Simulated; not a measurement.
# HfS3 under strain

Method: DFT PBEsol, scalar-relativistic, plane waves, PAW. Settings: 420 eV cutoff, 6×8×4 k-mesh, Gaussian smearing of 0.02 eV, no spin polarisation.

Reference structure (relaxed):

```
CELL_PARAMETERS angstrom
5.03897 0.00000 0.00000
0.00000 3.56800 0.00000
-1.12036 0.00000 9.00992
ATOMIC_POSITIONS crystal
Hf 0.28388 0.75000 0.65263
Hf 0.71612 0.25000 0.34737
S 0.88567 0.75000 0.17656
S 0.11433 0.25000 0.82344
S 0.23816 0.25000 0.44667
S 0.76184 0.75000 0.55333
S 0.52946 0.25000 0.82375
S 0.47054 0.75000 0.17625
```

Deformation: all cell vectors scaled alike, the atoms relaxed, all within the symmetry that the strain leaves. Energies are extrapolated to zero smearing. Gaps are Kohn–Sham gaps over the whole zone.

Spin-orbit coupling is left out, which matters for the bands and energies of heavy elements.

| strain (%) | ΔE (meV/atom) | a (Å) | b (Å) | c (Å) | gap (eV) |
| --- | --- | --- | --- | --- | --- |
| -4.0 | 45.0 | 4.837 | 3.425 | 8.716 | 0.30 |
| -2.0 | 10.1 | 4.938 | 3.497 | 8.898 | 0.62 |
| +0.0 | 0.0 | 5.039 | 3.568 | 9.079 | 0.89 |
| +2.0 | 8.3 | 5.140 | 3.639 | 9.261 | 1.07 |
| +4.0 | 30.4 | 5.241 | 3.711 | 9.442 | 1.15 |

(1) What stiffness (1/V) d²E/dε² at zero strain does a cubic fit over all points give?

(2) How fast does the gap move with strain on either side?

Results:

(1) A cubic fit gives (1/V) d²E/dε² = 374 GPa at zero strain (nine times the bulk modulus at fixed shape).

(2) 131 meV per percent on the compressed side and 93 meV per percent on the stretched side; it is indirect at -2.0 %, indirect at zero and indirect at +2.0 %.

Time and hardware: 10 of the runs behind this (inputs of 8 atoms) took 5 to 90 s of wall time each (median 63 s), on 2 threads of AMD EPYC 9R45 (Zen 5) or Arm Neoverse V2. Among them: PBEsol single point, 5 s; PBEsol relaxation (4 runs), 70 to 90 s each. The times give a sense of scale, and aren't a controlled comparison. The hosts were shared, so the times are rough. The program was a development build.
